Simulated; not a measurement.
The cell is Cs₂PdI₂Br₄ (started from an entry of an open crystallographic database); cell and atoms were relaxed with r2SCAN. It is tetragonal, I4/mmm (No. 139); conventional cell a = 8.568 Å, c = 9.030 Å, 36.82 Å³ an atom. Cs has 8 Br at 3.82 Å and 4 I at 4.36 Å; Pd has 4 Br at 2.46 Å and 2 I at 3.09 Å; I has 1 I at 2.85 Å and 1 Pd at 3.09 Å and 4 Cs at 4.36 Å; Br has 1 Pd at 2.46 Å and 4 Cs at 3.82 Å.

```cif
data_structure
_symmetry_space_group_name_H-M 'P 1'
_symmetry_Int_Tables_number 1
_cell_length_a 7.5556
_cell_length_b 7.5556
_cell_length_c 7.5556
_cell_angle_alpha 110.922
_cell_angle_beta 110.922
_cell_angle_gamma 106.608
_cell_volume 331.42
loop_
_atom_site_label
_atom_site_type_symbol
_atom_site_fract_x
_atom_site_fract_y
_atom_site_fract_z
_atom_site_occupancy
Cs1 Cs 0.75000 0.25000 0.50000 1
Cs2 Cs 0.25000 0.75000 0.50000 1
Pd1 Pd 0.00000 0.00000 0.00000 1
I1 I 0.34210 0.34210 0.00000 1
I2 I 0.65790 0.65790 0.00000 1
Br1 Br 0.20316 0.20316 0.40631 1
Br2 Br 0.20316 0.79684 0.00000 1
Br3 Br 0.79684 0.79684 0.59369 1
Br4 Br 0.79684 0.20316 0.00000 1
```

3 runs of the program on this cell differ in the functional (and in the settings that go with it). Levels are in eV from each run's valence top; v1 is the last filled band, c1 the first empty one.

Run A, mean stress 0.0 GPa (compression positive):
```
point     v2     v1    c1    c2
    Γ   0.00   0.00  1.13  1.63
    X  -0.36  -0.01  1.00  1.53
    P  -0.26  -0.26  1.53  2.14
    N  -0.52  -0.41  1.83  2.19
    M  -0.34  -0.34  0.85  1.60
    R  -0.35  -0.34  0.85  1.61
```

Run B, mean stress -0.1 GPa (compression positive):
```
point     v2     v1    c1    c2
    Γ   0.00   0.00  2.41  3.25
    X  -0.29  -0.01  2.27  3.12
    P  -0.33  -0.33  3.12  3.54
    N  -0.53  -0.42  3.46  3.60
    M  -0.49  -0.39  2.11  3.22
    R  -0.49  -0.38  2.11  3.23
```

Run C, mean stress 0.0 GPa (compression positive):
```
point     v2     v1    c1    c2
    Γ   0.00   0.00  1.74  2.52
    X  -0.35  -0.01  1.60  2.39
    P  -0.32  -0.32  2.39  2.81
    N  -0.52  -0.41  2.71  2.86
    M  -0.48  -0.45  1.44  2.48
    R  -0.48  -0.44  1.45  2.49
```

**Question.** Match the runs to r2SCAN, HSE06, PBE0.

**Answer.** A is r2SCAN, B is PBE0, C is HSE06. In order of the gap: r2SCAN 0.85, HSE06 1.44, PBE0 2.11 eV.

The values are computed, spin-unpolarised, and not measurements.

Spin-orbit coupling is left out, which matters wherever the heavy atoms make up the band edges.

The stress of a hybrid is loosely converged in these runs.

Wall times with 9 atoms in the input: r2SCAN single point, 18 s on 2 threads; PBE band structure, 21 s on 2 threads; PBE relaxation, 33 s on 2 threads; r2SCAN relaxation, 72 s on 2 threads; PBE0 single point, 2.6 min on one NVIDIA H100 GPU, with 2 threads; HSE06 single point, 2.9 min on one NVIDIA H100 GPU, with 2 threads. They ran on 2 threads of AMD EPYC 7R13 (Zen 3), plus one NVIDIA H100 GPU for 2 of the runs. The times give a sense of scale, and aren't a controlled comparison. The hosts were shared with other jobs. The program was a development build.
